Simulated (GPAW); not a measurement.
# TiW (Cmmm) in GPAW: notebook

One crystal, TiW, is run at these levels: PBEsol; tasks: relaxation of cell and atoms.

Everything below comes from runs of GPAW 26.7.0. Logs are shortened: lines on timing, memory, paths and dates and some standing lists are left out, and cuts for length are marked. The log counts tension as positive stress, the text compression.

## (1) The crystal as given

The structure is orthorhombic, space group Cmmm (No. 65). The conventional cell has a = 3.187 Å, b = 4.509 Å, c = 4.468 Å, α = 90.00°, β = 90.00°, γ = 90.00°. Around W (site symmetry mmm) lie 4 Ti at 2.74 Å and 4 W at 2.76 Å. Around Ti (site symmetry mmm) lie 4 W at 2.74 Å and 4 Ti at 2.76 Å.

The cell comes from a database or a generator and needn't be the stable form of this composition.

## (2) Relaxation of cell and atoms, PBEsol

run.py reads:

```python
from ase import Atoms
from ase.filters import FrechetCellFilter
from ase.io import write
from ase.optimize import BFGS
from gpaw import GPAW, PW, setup_paths

setup_paths.insert(0, '.')

atoms = Atoms(['W', 'Ti'],
              cell=[[1.59372522, -2.2546343387, 0.0],
                    [1.59372522, 2.2546343387, 0.0],
                    [0.0, 0.0, 4.4681168022]],
              scaled_positions=[[0.5, 0.5, 0.5],
                                [0.0, 0.0, 0.0]],
              pbc=True)

calc = GPAW(mode=PW(600),
            xc='PBEsol',
            kpts={'size': (7, 7, 5), 'gamma': True},
            occupations={'name': 'fermi-dirac', 'width': 0.05},
            nbands=26,
            convergence={'density': 1e-05, 'forces': 0.0001},
            maxiter=150,
            txt='gpaw.txt')
atoms.calc = calc
opt = BFGS(FrechetCellFilter(atoms), trajectory='relax.traj', logfile='-')
done = opt.run(fmax=0.02, steps=60)
calc.write('gs.gpw')
write('result.traj', atoms)
print('Converged:', done)
print('Cell:', atoms.cell.cellpar().round(4))
print('Volume:', round(atoms.get_volume(), 4))
print(atoms.get_scaled_positions().round(5))
```

Potentials or basis: PAW data sets generated in the run's folder for this functional, pw.

Launch:

```sh
gpaw-setup -f PBEsol Ti W
OMP_NUM_THREADS=1 python run.py
```

gpaw.txt:

```text
__  _  _
 | _ |_)|_||  |
 |__||  | ||/\| - 26.7.0

Input parameters:
  mode=PW(ecut=600.0),
  convergence={'density': 1e-05, 'forces': 0.0001},
  kpts=MonkhorstPack(size=(7, 7, 5), gamma=True),
  maxiter=150,
  nbands=26,
  occupations=Occupations(name='fermi-dirac', width=0.05),
  xc=XC(name='PBEsol')

Diagonalizing LCAO Hamiltonian
Converting LCAO to pw mode

           W

       Ti

Atoms  # Å, Bohr magnetons
|   | symbol |        x |        y |        z |    initial magnetic moments |
|---|--------|----------|----------|----------|-----------------------------|
| 0 |      W | 1.593725 | 0.000000 | 2.234058 | ( 0.0000,  0.0000,  0.0000) |
| 1 |     Ti | 0.000000 | 0.000000 | 0.000000 | ( 0.0000,  0.0000,  0.0000) |

Unit cell  # Å
| periodic |        x |         y |        z |  lengths |     angles |
|----------|----------|-----------|----------|----------|------------|
|      yes | 1.593725 | -2.254634 | 0.000000 | 2.761039 |  90.000000 |
|      yes | 1.593725 |  2.254634 | 0.000000 | 2.761039 |  90.000000 |
|      yes | 0.000000 |  0.000000 | 4.468117 | 4.468117 | 109.489588 |

Number of symmetries: 8
Symmetry operations  # r_c * U_cc + t_c -> r_c
|   | kind |            matrix            |
|---|------|------------------------------|
| 0 |  E   |  1, 0, 0,  0, 1, 0,  0, 0, 1 |
| 1 |  σ   |  1, 0, 0,  0, 1, 0,  0, 0,-1 |
| 2 |  σ   |  0, 1, 0,  1, 0, 0,  0, 0, 1 |
| 3 |  C2  |  0, 1, 0,  1, 0, 0,  0, 0,-1 |
| 4 |  σ   |  0,-1, 0, -1, 0, 0,  0, 0, 1 |
| 5 |  C2  |  0,-1, 0, -1, 0, 0,  0, 0,-1 |
| 6 |  C2  | -1, 0, 0,  0,-1, 0,  0, 0, 1 |
| 7 |  i   | -1, 0, 0,  0,-1, 0,  0, 0,-1 |

BZ-sampling:
  Number of BZ points: 245
  Number of IBZ points: 48
[... 171 lines left out ...]
|          3 |       -26.025 |     2.000 |
|          4 |       -25.850 |     2.000 |
|          5 |       -21.114 |     2.000 |
|          6 |       -20.957 |     2.000 |
|          7 |       -20.862 |     2.000 |
|          8 |         3.608 |     2.000 |
[... 8 lines left out ...]
|         17 |        14.237 |     0.000 |
|         18 |        14.802 |     0.000 |
|        ... |               |           |
|         25 |        34.027 |     0.000 |

No gap
No difference between direct/indirect transitions

Stress tensor  # eV/Ang^3
|        x |        y |        z |
|----------|----------|----------|
| 0.036460 | 0.000000 | 0.000000 |
| 0.000000 | 0.033643 | 0.000000 |
| 0.000000 | 0.000000 | 0.028510 |

Forces  # eV/Ang
|       x |       y |       z |
|---------|---------|---------|
| 0.00000 | 0.00000 | 0.00000 |  # W    0
| 0.00000 | 0.00000 | 0.00000 |  # Ti   1

Interpolating wave functions to new cell

           W

       Ti

Atoms  # Å, Bohr magnetons
|   | symbol |        x |        y |        z |    initial magnetic moments |
|---|--------|----------|----------|----------|-----------------------------|
| 0 |      W | 1.587075 | 0.000000 | 2.226766 | ( 0.0000,  0.0000,  0.0000) |
| 1 |     Ti | 0.000000 | 0.000000 | 0.000000 | ( 0.0000,  0.0000,  0.0000) |

Unit cell  # Å
| periodic |        x |         y |        z |  lengths |     angles |
|----------|----------|-----------|----------|----------|------------|
|      yes | 1.587075 | -2.245952 | 0.000000 | 2.750111 |  90.000000 |
|      yes | 1.587075 |  2.245952 | 0.000000 | 2.750111 |  90.000000 |
|      yes | 0.000000 |  0.000000 | 4.453532 | 4.453532 | 109.507032 |

Number of symmetries: 8
Symmetry operations  # r_c * U_cc + t_c -> r_c
|   | kind |            matrix            |
|---|------|------------------------------|
| 0 |  E   |  1, 0, 0,  0, 1, 0,  0, 0, 1 |
| 1 |  σ   |  1, 0, 0,  0, 1, 0,  0, 0,-1 |
| 2 |  σ   |  0, 1, 0,  1, 0, 0,  0, 0, 1 |
| 3 |  C2  |  0, 1, 0,  1, 0, 0,  0, 0,-1 |
| 4 |  σ   |  0,-1, 0, -1, 0, 0,  0, 0, 1 |
| 5 |  C2  |  0,-1, 0, -1, 0, 0,  0, 0,-1 |
| 6 |  C2  | -1, 0, 0,  0,-1, 0,  0, 0, 1 |
| 7 |  i   | -1, 0, 0,  0,-1, 0,  0, 0,-1 |

BZ-sampling:
  Number of BZ points: 245
  Number of IBZ points: 48
[... 169 lines left out ...]
|          3 |       -25.835 |     2.000 |
|          4 |       -25.654 |     2.000 |
|          5 |       -20.926 |     2.000 |
|          6 |       -20.759 |     2.000 |
|          7 |       -20.658 |     2.000 |
|          8 |         3.727 |     2.000 |
[... 8 lines left out ...]
|         17 |        14.430 |     0.000 |
|         18 |        15.014 |     0.000 |
|        ... |               |           |
|         25 |        34.386 |     0.000 |

No gap
No difference between direct/indirect transitions

Stress tensor  # eV/Ang^3
|        x |        y |        z |
|----------|----------|----------|
| 0.022957 | 0.000000 | 0.000000 |
| 0.000000 | 0.018852 | 0.000000 |
| 0.000000 | 0.000000 | 0.015655 |

Forces  # eV/Ang
|       x |       y |       z |
|---------|---------|---------|
| 0.00000 | 0.00000 | 0.00000 |  # W    0
| 0.00000 | 0.00000 | 0.00000 |  # Ti   1

Interpolating wave functions to new cell

           W

       Ti

Atoms  # Å, Bohr magnetons
|   | symbol |         x |         y |        z |    initial magnetic moments |
|---|--------|-----------|-----------|----------|-----------------------------|
| 0 |      W |  1.577241 | -0.000000 | 2.217340 | ( 0.0000,  0.0000,  0.0000) |
| 1 |     Ti | -0.000000 |  0.000000 | 0.000000 | ( 0.0000,  0.0000,  0.0000) |

Unit cell  # Å
| periodic |         x |         y |        z |  lengths |     angles |
|----------|-----------|-----------|----------|----------|------------|
|      yes |  1.577241 | -2.234510 | 0.000000 | 2.735092 |  90.000000 |
|      yes |  1.577241 |  2.234510 | 0.000000 | 2.735092 |  90.000000 |
|      yes | -0.000000 | -0.000000 | 4.434681 | 4.434681 | 109.566869 |

Number of symmetries: 8
Symmetry operations  # r_c * U_cc + t_c -> r_c
|   | kind |            matrix            |
|---|------|------------------------------|
| 0 |  E   |  1, 0, 0,  0, 1, 0,  0, 0, 1 |
| 1 |  σ   |  1, 0, 0,  0, 1, 0,  0, 0,-1 |
| 2 |  σ   |  0, 1, 0,  1, 0, 0,  0, 0, 1 |
| 3 |  C2  |  0, 1, 0,  1, 0, 0,  0, 0,-1 |
| 4 |  σ   |  0,-1, 0, -1, 0, 0,  0, 0, 1 |
| 5 |  C2  |  0,-1, 0, -1, 0, 0,  0, 0,-1 |
| 6 |  C2  | -1, 0, 0,  0,-1, 0,  0, 0, 1 |
| 7 |  i   | -1, 0, 0,  0,-1, 0,  0, 0,-1 |

BZ-sampling:
  Number of BZ points: 245
  Number of IBZ points: 48
[... 169 lines left out ...]
|          3 |       -25.572 |     2.000 |
|          4 |       -25.381 |     2.000 |
|          5 |       -20.663 |     2.000 |
|          6 |       -20.482 |     2.000 |
|          7 |       -20.375 |     2.000 |
|          8 |         3.893 |     2.000 |
[... 8 lines left out ...]
|         17 |        14.691 |     0.000 |
|         18 |        15.307 |     0.000 |
|        ... |               |           |
|         25 |        34.890 |     0.000 |

No gap
No difference between direct/indirect transitions

Stress tensor  # eV/Ang^3
|        x |         y |         z |
|----------|-----------|-----------|
| 0.003237 |  0.000000 |  0.000000 |
| 0.000000 | -0.002647 |  0.000000 |
| 0.000000 |  0.000000 | -0.002599 |

Forces  # eV/Ang
|       x |       y |       z |
|---------|---------|---------|
| 0.00000 | 0.00000 | 0.00000 |  # W    0
| 0.00000 | 0.00000 | 0.00000 |  # Ti   1

Interpolating wave functions to new cell

           W

       Ti

Atoms  # Å, Bohr magnetons
|   | symbol |         x |         y |        z |    initial magnetic moments |
|---|--------|-----------|-----------|----------|-----------------------------|
| 0 |      W |  1.576681 | -0.000000 | 2.217970 | ( 0.0000,  0.0000,  0.0000) |
| 1 |     Ti | -0.000000 |  0.000000 | 0.000000 | ( 0.0000,  0.0000,  0.0000) |

Unit cell  # Å
| periodic |         x |         y |        z |  lengths |     angles |
|----------|-----------|-----------|----------|----------|------------|
|      yes |  1.576681 | -2.235157 | 0.000000 | 2.735297 |  90.000000 |
|      yes |  1.576681 |  2.235157 | 0.000000 | 2.735297 |  90.000000 |
|      yes | -0.000000 | -0.000000 | 4.435940 | 4.435940 | 109.601656 |

Number of symmetries: 8
Symmetry operations  # r_c * U_cc + t_c -> r_c
|   | kind |            matrix            |
|---|------|------------------------------|
| 0 |  E   |  1, 0, 0,  0, 1, 0,  0, 0, 1 |
| 1 |  σ   |  1, 0, 0,  0, 1, 0,  0, 0,-1 |
| 2 |  σ   |  0, 1, 0,  1, 0, 0,  0, 0, 1 |
| 3 |  C2  |  0, 1, 0,  1, 0, 0,  0, 0,-1 |
| 4 |  σ   |  0,-1, 0, -1, 0, 0,  0, 0, 1 |
| 5 |  C2  |  0,-1, 0, -1, 0, 0,  0, 0,-1 |
| 6 |  C2  | -1, 0, 0,  0,-1, 0,  0, 0, 1 |
| 7 |  i   | -1, 0, 0,  0,-1, 0,  0, 0,-1 |

BZ-sampling:
  Number of BZ points: 245
  Number of IBZ points: 48
[... 166 lines left out ...]
|          3 |       -25.575 |     2.000 |
|          4 |       -25.385 |     2.000 |
|          5 |       -20.666 |     2.000 |
|          6 |       -20.486 |     2.000 |
|          7 |       -20.378 |     2.000 |
|          8 |         3.891 |     2.000 |
[... 8 lines left out ...]
|         17 |        14.683 |     0.000 |
|         18 |        15.301 |     0.000 |
|        ... |               |           |
|         25 |        34.889 |     0.000 |

No gap
No difference between direct/indirect transitions

Stress tensor  # eV/Ang^3
|        x |         y |         z |
|----------|-----------|-----------|
| 0.003227 |  0.000000 |  0.000000 |
| 0.000000 | -0.002145 |  0.000000 |
| 0.000000 |  0.000000 | -0.002117 |

Forces  # eV/Ang
|        x |       y |       z |
|----------|---------|---------|
|  0.00000 | 0.00000 | 0.00000 |  # W    0
| -0.00000 | 0.00000 | 0.00000 |  # Ti   1

Interpolating wave functions to new cell

           W

       Ti

Atoms  # Å, Bohr magnetons
|   | symbol |         x |         y |        z |    initial magnetic moments |
|---|--------|-----------|-----------|----------|-----------------------------|
| 0 |      W |  1.569733 | -0.000000 | 2.223253 | ( 0.0000,  0.0000,  0.0000) |
| 1 |     Ti | -0.000000 |  0.000000 | 0.000000 | ( 0.0000,  0.0000,  0.0000) |

Unit cell  # Å
| periodic |         x |         y |         z |  lengths |     angles |
|----------|-----------|-----------|-----------|----------|------------|
|      yes |  1.569733 | -2.240431 | -0.000000 | 2.735615 |  90.000000 |
|      yes |  1.569733 |  2.240431 |  0.000000 | 2.735615 |  90.000000 |
|      yes | -0.000000 |  0.000000 |  4.446507 | 4.446507 | 109.966838 |

Number of symmetries: 8
Symmetry operations  # r_c * U_cc + t_c -> r_c
|   | kind |            matrix            |
|---|------|------------------------------|
| 0 |  E   |  1, 0, 0,  0, 1, 0,  0, 0, 1 |
| 1 |  σ   |  1, 0, 0,  0, 1, 0,  0, 0,-1 |
| 2 |  σ   |  0, 1, 0,  1, 0, 0,  0, 0, 1 |
| 3 |  C2  |  0, 1, 0,  1, 0, 0,  0, 0,-1 |
| 4 |  σ   |  0,-1, 0, -1, 0, 0,  0, 0, 1 |
| 5 |  C2  |  0,-1, 0, -1, 0, 0,  0, 0,-1 |
| 6 |  C2  | -1, 0, 0,  0,-1, 0,  0, 0, 1 |
| 7 |  i   | -1, 0, 0,  0,-1, 0,  0, 0,-1 |

BZ-sampling:
  Number of BZ points: 245
  Number of IBZ points: 48
[... 167 lines left out ...]
|          3 |       -25.576 |     2.000 |
|          4 |       -25.386 |     2.000 |
|          5 |       -20.666 |     2.000 |
|          6 |       -20.486 |     2.000 |
|          7 |       -20.378 |     2.000 |
|          8 |         3.885 |     2.000 |
[... 8 lines left out ...]
|         17 |        14.704 |     0.000 |
|         18 |        15.273 |     0.000 |
|        ... |               |           |
|         25 |        29.580 |     0.000 |

No gap
No difference between direct/indirect transitions

Stress tensor  # eV/Ang^3
|        x |         y |        z |
|----------|-----------|----------|
| 0.001093 |  0.000000 | 0.000000 |
| 0.000000 | -0.000207 | 0.000000 |
| 0.000000 |  0.000000 | 0.000384 |

Forces  # eV/Ang
|       x |       y |       z |
|---------|---------|---------|
| 0.00000 | 0.00000 | 0.00000 |  # W    0
| 0.00000 | 0.00000 | 0.00000 |  # Ti   1

# Writing to gs.gpw (mode='')
```

It took 83 s on 1 thread of Arm Neoverse V2, shared host; peak memory 0.25 GiB.

Results:

```
Free energy                            : -19.6401 eV
Relaxed volume                         : 15.64 Å³/atom
Relaxed cell                           : a = 2.736 Å, b = 2.736 Å, c = 4.447 Å, α = 90.00°, β = 90.00°, γ = 109.97°
Space group after relaxing (to 0.05 Å) : Cmmm (No. 65)
Energy gained by relaxing              : 6.0 meV/atom
Ionic steps                            : 5
Pressure after relaxing                : -0.1 GPa
Band gap on the k mesh                 : none (metal or under the smearing width)
```

Stress tensor (GPa, compression positive):
```
-0.18  0.00  0.00
 0.00  0.03  0.00
 0.00  0.00 -0.06
```

Step by step:
```csv
step,energy change (eV),largest force (eV/Å),pressure (GPa),volume (Å³)
1,0.0000,0.0000,-5.27,32.11
2,-0.0086,0.0000,-3.07,31.75
3,-0.0120,0.0000,0.11,31.26
4,-0.0120,0.0000,0.06,31.27
5,-0.0121,0.0000,-0.07,31.28
```

Final structure:
```
CELL_PARAMETERS angstrom
1.56973 -2.24043 0.00000
1.56973 2.24043 0.00000
0.00000 0.00000 4.44651
ATOMIC_POSITIONS crystal
W 0.50000 0.50000 0.50000
Ti 0.00000 0.00000 0.00000
```

Levels at points of the mesh, in eV from the Fermi level:
```csv
k point,band 11,band 12,band 13,band 14,band 15,band 16
"(0.00, 0.00, 0.00)",-2.01,0.41,0.44,0.73,1.57,2.96
```

Caveat: the real-space grid changes only in steps as the cell moves. Spin-orbit coupling is left out, which matters for the levels of W.

[end of part 1 of 3]
